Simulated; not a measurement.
Runs of the program on CO2. Symmetry: Cmce, No. 64, orthorhombic system. The conventional cell has a = 5.272 Å, b = 4.775 Å, c = 6.587 Å, α = 90.00°, β = 90.00°, γ = 90.00°. Around O (site symmetry m) lie 1 C at 1.17 Å. Around C (site symmetry 2/m) lie 2 O at 1.17 Å. The cell comes from a database or a generator and needn't be the stable form of this composition.

| level | cutoff (eV) | gap on the mesh (eV) | pressure (GPa) | relaxed volume (Å³/atom) |
| --- | --- | --- | --- | --- |
| PBE | 420 | 6.48 | 0.0 | 19.06 |
| r2SCAN | 500 | 7.27 | 0.0 | 14.64 |
| PBEsol | 420 | (a) | 0.0 | (b) |
| LDA | 420 | 6.48 | 0.0 | 12.34 |

Alike in all rows: task relaxation of cell and atoms; potentials or basis built-in PAW; no spin polarisation; cell relaxed; k mesh 8 × 8 × 4; smearing fermi-dirac 0.05 eV.

Question: Estimate the missing entries.

Answer: (a) 6.52; (b) 16.94.

Caveats: the plane-wave basis is chosen anew once the cell has moved, so the energies of steps on either side of that aren't comparable; the PAW data sets come from PBE, with cores solved anew for the run's functional, which leaves a small shift of forces and pressure (some runs); the volume moved by over 15 % (some runs).

A k mesh can miss the band edges.

Wall time of the runs with 6 atoms in the input: LDA cell relaxation, 48 s; r2SCAN cell relaxation, 67 s; PBEsol cell relaxation, 85 s; PBE cell relaxation, 1.7 min. They ran on 2 threads of Intel Xeon at 2.7 GHz. The times give a sense of scale, and aren't a controlled comparison. The hosts were shared, and the program was a development build.
